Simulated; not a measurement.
# SnS: elastic constants from stress and strain

```xyz
2
Lattice="0.0000 2.9000 2.9000 2.9000 0.0000 2.9000 2.9000 2.9000 0.0000" Properties=species:S:1:pos:R:3 pbc="T T T"
Sn    2.9000    2.9000    2.9000
S     0.0000    0.0000    0.0000
```

Atoms are numbered in the order listed.

The cell is COD entry 1537798, as deposited and not checked against the literature; nothing was relaxed.

No spin–orbit coupling, which matters for the heavy atoms here.

These are results of DFT, PBEsol, all-electron LAPW, scalar-relativistic, not measurements.

Numerical set-up: a Γ-centred 9×9×9 k mesh, Fermi–Dirac smearing of 0.03 eV, basis error target 0.5 meV/atom, no spin polarisation.

The unstrained cell is at -1.68 GPa. Large strains and very small stresses are left out. Each strain is applied once, with fractional coordinates held (clamped ions), and σ below is the change of stress, positive in tension. One finite strain gives stress–strain coefficients at this pressure with an error of the order of the strain times third-order constants, a few per cent for each per cent of strain.

(1) Estimate the stiffness probed by this change, and the stress that it gives: equal xy, yz and zx engineering shear strains of -1 %.

(2) Estimate the stiffness probed by this change, and the stress that it gives: equal xy, yz and zx engineering shear strains of +1 %.

## Answers

(1) σxy = -0.20 GPa and γxy = 2εxy = -0.0100, so C44 (clamped ions) = σxy/γxy = 20 GPa.

(2) σxy = 0.21 GPa and γxy = 2εxy = 0.0100, so C44 (clamped ions) = σxy/γxy = 21 GPa.

Timing: 3 timed runs behind this (inputs of 2 atoms) needed 15 to 22 s of wall time each, on one thread of Arm Neoverse V1 or Intel Xeon Platinum 8175M (Skylake/Cascade Lake). Launch command: `dft run input.yaml --threads 1 --pin off --max-ram 3072MiB --backend cpu --events-out ev --progress --plain --runs-dir out`. The hosts were shared, so the times are rough. The program was a development build.
